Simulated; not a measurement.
Input and command of a calculation (plane waves; scalar-relativistic PAW potentials unless the input names others):

```yaml
crystal:
  lattice:
    - [5.3543273934, 0.0, 0.0]
    - [0.0, 5.3543273934, 0.0]
    - [0.0, 0.0, 3.9869265213]
  atoms:
    - { symbol: W, position: [0.5, 0.0, 0.935437927] }
    - { symbol: W, position: [0.0, 0.5, 0.064562073] }
    - { symbol: O, position: [0.25, 0.75, 0.0] }
    - { symbol: O, position: [0.75, 0.75, 0.0] }
    - { symbol: O, position: [0.75, 0.25, 0.0] }
    - { symbol: O, position: [0.25, 0.25, 0.0] }
    - { symbol: O, position: [0.5, 0.0, 0.4938510708] }
    - { symbol: O, position: [0.0, 0.5, 0.5061489292] }
basis:
  ecutwfc: 420
kpoints:
  mp_grid: { grid: [6, 5, 9] }
hamiltonian:
  xc: pbe
  hubbard: { sites: [{ species: W, l: d, u_eff: 6.2 }] }
scf:
  occupations: { method: gaussian, width: 0.02 }
  max_iter: 50
output:
  forces: true
  eigenvalues: true
  stress: true
```

```bash
dft run input.yaml --threads 2 --pin off --max-ram 5120MiB --backend cpu --events-out ev --progress --plain --runs-dir out
```

Abridged log:
```
Warning: crystal.symmetry: narrowed to the stabiliser of the k-point mesh — unitary ops 16 → 8; excluded 8 operations that carry a point of the 6×5×9 mesh (shift [0, 0, 0]) off the mesh (the run samples exactly the mesh kpoints.mp_grid names, as under crystal.symmetry.detect: false, and its converged state has the mesh's symmetry, not the crystal's; ε∞, the Born charges and the force constants of a linear response (`dielectric:` by the response, `phonons.method: dfpt`) are averaged over those of the crystal's operations that the state keeps within a tolerance, where `mesh_tensors`, `unaveraged ...
W: projections on atomic orbitals take those of the free atom [Kr 4d10 4f14] 5s2 5p6 5d4 6s2, of charge +0.00 (hamiltonian.pseudopotentials.projection_atoms); the dataset's partial waves leave at most 6.5e-5 of an orbital's norm unspanned inside its sphere
O: projections on atomic orbitals take those of the free atom [He] 2s2 2p4, of charge +0.00 (hamiltonian.pseudopotentials.projection_atoms); the dataset's partial waves leave at most 1.9e-8 of an orbital's norm unspanned inside its sphere
Pseudopotentials: kind: paw
Pseudopotential: W, paw, valence charge 14, recommended cutoff 420 eV (normal)
Pseudopotential: O, paw, valence charge 6, recommended cutoff 420 eV (normal)
Functional definition: PBE
Crystal: 8 atoms, lattice volume = 114.300 Å³
Basis set: ecut = 420 eV, 2197 PW (Γ), exchange–correlation on 72×72×54 points (8 copies of the dense FFT grid, shifted against one another)
Bands: 40, of which v1, the nominal top of the filled ones, is band 32 counted from 1 (31 counted from 0)
Symmetry: 8 space group operations
k-points: 60 of 270
Initial density: superposition of atomic densities (chi_scale 0.1, normalization cell, long waves of neutral atoms under a Hubbard term (reshape's long-wave potential 0.00 eV rms, cloud 2.28 Å wide))
Initial wavefunctions: pseudopotential atomic-orbital guess
Functional: x = pbe(κ = 0.804, μ = 0.21951497), c = pbe(β = 0.06672455)
SCF iter   1: F=—  HF=-24167.474496 eV  |F-HF|=—  |Δ(HF+E_count)|=         —  Δρ=1.38e-1  dr2=2.22e1  ethr=3.10e-3  ⟨swp⟩=6.0  Hψ=9482  notcnv=0
SCF iter   2: F=—  HF=-24162.656352 eV  |F-HF|=—  |Δ(HF+E_count)|=    4.82e0  Δρ=5.26e-2  dr2=1.35e0  ethr=3.10e-3  ⟨swp⟩=3.1  Hψ=6129  notcnv=0  defer=104
SCF iter   3: F=—  HF=-24162.492399 eV  |F-HF|=—  |Δ(HF+E_count)|=   1.64e-1  Δρ=2.41e-2  dr2=3.21e-1  ethr=2.11e-3  ⟨swp⟩=2.6  Hψ=4215  notcnv=0  defer=110
SCF iter   4: F=—  HF=-24162.519011 eV  |F-HF|=—  |Δ(HF+E_count)|=   2.66e-2  Δρ=1.11e-2  dr2=1.34e-1  ethr=5.01e-4  ⟨swp⟩=2.0  Hψ=3951  notcnv=0  defer=110
SCF iter   5: F=—  HF=-24162.499042 eV  |F-HF|=—  |Δ(HF+E_count)|=   2.00e-2  Δρ=2.18e-3  dr2=9.31e-3  ethr=2.09e-4  ⟨swp⟩=2.0  Hψ=3674  notcnv=0  defer=109
SCF iter   6: F=—  HF=-24162.504438 eV  |F-HF|=—  |Δ(HF+E_count)|=   5.40e-3  Δρ=1.38e-3  dr2=2.84e-3  ethr=1.46e-5  ⟨swp⟩=2.1  Hψ=4311  notcnv=0  defer=109
SCF iter   7: F=—  HF=-24162.504783 eV  |F-HF|=—  |Δ(HF+E_count)|=   3.45e-4  Δρ=7.24e-4  dr2=8.06e-4  ethr=4.43e-6  ⟨swp⟩=1.9  Hψ=2679  notcnv=0  defer=109
SCF iter   8: F=—  HF=-24162.504886 eV  |F-HF|=—  |Δ(HF+E_count)|=   1.03e-4  Δρ=1.61e-4  dr2=3.81e-5  ethr=1.26e-6  ⟨swp⟩=2.0  Hψ=4380  notcnv=0  defer=109
SCF iter   9: F=—  HF=-24162.504893 eV  |F-HF|=—  |Δ(HF+E_count)|=   6.41e-6  Δρ=2.65e-5  dr2=1.00e-6  ethr=5.95e-8  ⟨swp⟩=2.3  Hψ=3446  notcnv=0  defer=109
SCF iter  10: F=-24162.504893 eV  HF=-24162.504893 eV  |F-HF|=1.17e-8  |Δ(HF+E_count)|=   3.97e-7  Δρ=3.04e-6  dr2=1.01e-8  ethr=1.56e-10  ⟨swp⟩=10.9  Hψ=12109  notcnv=0
SCF 1 converged in 10 iterations: F = -24162.504893 eV  dr2 = 1.01e-8
SCF converged after 10 iterations
Free energy (F): -24162.504893 eV
Harris-Foulkes:  -24162.504893 eV  (|F-HF|=1.17e-8)
Internal energy: -24162.504893 eV  (E = F + TS)
E sigma→0 (E₀):  -24162.504893 eV
Fermi energy:    6.553624 eV
--- Forces (eV/Å), atoms counted from 1 ---
  atom   1  W      0.00000000     0.00000000     0.00060029
  atom   2  W      0.00000000     0.00000000    -0.00060029
  atom   3  O      0.00000000     0.00000000     0.00000000
  atom   4  O      0.00000000     0.00000000     0.00000000
  atom   5  O      0.00000000     0.00000000     0.00000000
  atom   6  O      0.00000000     0.00000000     0.00000000
  atom   7  O      0.00000000     0.00000000    -0.00326348
  atom   8  O      0.00000000     0.00000000     0.00326348
--- Stress (GPa, compression-positive) ---
        0.012828       0.000000       0.000000
        0.000000       0.022348       0.000000
        0.000000       0.000000       0.044516
  P = ⅓ Tr σ = 0.0266 GPa (0.266 kbar)
Occupation matrices written to <dir>
```

One setting here is unusual or wrong in general: a mesh that breaks the symmetry (kpoints.mp_grid.grid: [6, 6, 8] → [6, 5, 9]). For this cell it did little harm to the result: the run converged in 10 SCF iterations with an energy at zero smearing 0.04 meV/atom above the reference's, pressure 0.03 GPa, largest force 0.003 eV/Å, gap on the mesh 1.15 eV. The program drops the symmetry operations that the mesh breaks, which leaves more k-points to solve, 60 here. A reference run from the same start on usual settings converged with pressure 0.03 GPa, largest force 0.003 eV/Å, gap on the mesh 1.15 eV.

The run took 9.3 s on 2 threads of Arm Neoverse V2, on a shared host, peak memory 0.63 GiB.